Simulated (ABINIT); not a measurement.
Runs of ABINIT 10.8.3 (patched build) on Sn2Ir. Symmetry: Fm-3m, No. 225, cubic system. Conventional cell: a = 6.338 Å, b = 6.338 Å, c = 6.338 Å, α = 90.00°, β = 90.00°, γ = 90.00°. Ir (site symmetry m-3m) is surrounded by 8 Sn at 2.74 Å. Sn (site symmetry -43m) has 4 Ir at 2.74 Å as nearest neighbours. 

```csv
level,gap on the mesh (eV),pressure (GPa)
PBEsol,none,-0.1
AM05,none,(b)
BLYP,none,12.4
LDA,none,-2.7
r2SCAN,none,1.4
SCAN,none,(a)
```

Alike in all rows: task band structure; potentials or basis JTH PAW PBE v2.0; no spin polarisation; cell as given; k mesh 7 × 7 × 7; cutoff (eV) 707; smearing fermi-dirac 0.05 eV.

Problem. Fill in the values left out.

Solution. (a) -1.9; (b) -0.7.

Caveats: the PAW data sets were made with another functional, which shifts forces and pressure a little; spin-orbit coupling is left out, which moves the levels of the heavy elements.

A k mesh can miss the band edges, and the runs leave out spin-orbit coupling on Ir, Sn.

A gap of «none» marks a metal or a gap under the smearing width.

Time and hardware: 6 timed runs behind this (inputs of 3 atoms) took 4.2 to 12 min of wall time each (median 4.4 min), on one thread of Arm Neoverse V2. Among them: BLYP band structure, 4.2 min; SCAN band structure, 12 min. This isn't a like-for-like benchmark. The hosts were shared with other jobs, which can slow a run.
